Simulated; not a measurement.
Crystal: NiS.

```
Ni S
1.0
     3.42500    0.00000    0.00000
    -1.71250    2.96614    0.00000
     0.00000    0.00000    5.34000
Ni S
2 2
Direct
  0.00000 0.00000 0.50000
  0.00000 0.00000 0.00000
  0.66667 0.33333 0.75000
  0.33333 0.66667 0.25000
```

* Program: an electronic-structure code
* Task: single point
* Functional: PBEsol
* Potentials or basis: all-electron LAPW, scalar-relativistic
* Cutoff: 267 eV (chosen from the basis error)
* Basis error allowed: 0.001 eV/atom
* k mesh: 9 × 9 × 5
* Occupations: fermi-dirac, width 0.05 eV
* Spin: collinear spin, ferromagnetic start
* Starting moments: [1.0, 1.0, 0.0, 0.0] μB

On this cell: pressure -8.4 GPa; largest force under 0.003 eV/Å; net moment 0.00 μB per cell; band gap on the k mesh none (metal or under the smearing width).

The same run follows on a disturbed copy (atoms moved at random, drawn with an rms of 0.05 Å):

```
Ni S
1.0
     3.42500    0.00000    0.00000
    -1.71250    2.96614    0.00000
     0.00000    0.00000    5.34000
Ni S
2 2
Direct
  0.99100 0.98771 0.49404
  0.99879 0.00227 0.99957
  0.64771 0.32092 0.75287
  0.33334 0.67724 0.24887
```

**Question.** What changes?

**Answer.** The energy (extrapolated to zero smearing) moves by +3.3 meV/atom; pressure -8.2 GPa; largest force 0.232 eV/Å; net moment 0.00 μB per cell; band gap on the k mesh none (metal or under the smearing width).

Forces in eV/Å, atoms in the order of the input:
```
Ni  -0.056  0.075  0.178
Ni  -0.084 -0.003 -0.064
S    0.134  0.141 -0.126
S    0.006 -0.213  0.012
```

Stress tensor (GPa, compression positive):
```
 -6.82  -0.06  -0.13
 -0.06  -6.58  -0.04
 -0.13  -0.04 -11.35
```

Caveats: the starting moments weren't kept.

Timing: of two timed runs behind this (PBEsol single point; inputs of 4 atoms), the shorter took 26 s of wall time and the longer 4.4 min, on 4 threads of Intel Xeon Platinum 8375C (Ice Lake). Launch command: `dft run input.yaml --threads 4 --pin off --max-ram 12288MiB --backend cpu --events-out ev --progress --plain --runs-dir out`. The hosts were shared with other jobs. The program was a development build.
